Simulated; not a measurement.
# Cr: the effect of fixed moment

The system is Cr.

```
Cr
1.0
     1.14705   -2.46703    0.00000
     1.14705    2.46703    0.00000
     0.00000    0.00000    4.06431
Cr
2
Direct
  0.87053 0.12947 0.75000
  0.12947 0.87053 0.25000
```

This isn't the form of Cr at room conditions, which is bcc.

Alike in all runs:

| Quantity | Value |
| --- | --- |
| Program | unnamed code |
| Task | single point |
| Functional | PBE |
| Potentials or basis | built-in PAW |
| Cutoff | 420 eV (not typed: the program's choice for these potentials) |
| k mesh | 11 × 11 × 6 |
| Occupations | fermi-dirac, width 0.05 eV |

**Question.** One run gave: energy over the lowest run 436.3 meV/atom; pressure 21.6 GPa; largest force 0.42 eV/Å. Which fixed moment did it use?
A. 6
B. 3
C. 0
D. 1.5
E. 7.5

**Answer.** B.

```csv
fixed moment,spin,starting moments,energy over the lowest run (meV/atom),pressure (GPa),largest force (eV/Å)
0,"collinear spin, program default start",-,0.0,7.4,0.17
1.5,"collinear spin, ferromagnetic start","[0.75, 0.75] μB",107.4,10.9,0.26
3,"collinear spin, ferromagnetic start","[1.5, 1.5] μB",436.3,21.6,0.42
4.5,"collinear spin, ferromagnetic start","[2.25, 2.25] μB",933.2,38.8,0.46
6,"collinear spin, ferromagnetic start","[3.0, 3.0] μB",1629.9,63.0,0.66
7.5,"collinear spin, ferromagnetic start","[3.75, 3.75] μB",2505.0,92.7,0.68
9,"collinear spin, ferromagnetic start","[4.5, 4.5] μB",3722.8,127.2,0.71
12,"collinear spin, ferromagnetic start","[6.0, 6.0] μB",8695.6,212.0,1.07
```

Caveats: the total moment is fixed, so each spin has its own Fermi level; the thresholds are loose for stress; the pressure on the cell as given is tens of GPa (some runs); forces of over 1 eV/Å show positions far from the minimum, so gaps and moduli don't describe the material at rest (some runs).

Time and hardware: 8 timed runs behind this (PBE single point; inputs of 2 atoms) took 2.4 to 7 s of wall time each (median 5.7 s), on 2 threads of Arm Neoverse V1. Launch command: `dft run input.yaml --threads 2 --pin off --max-ram 5632MiB --backend cpu --events-out ev --progress --plain --runs-dir out`. The hosts were shared, so the times are rough. The program was a development build.
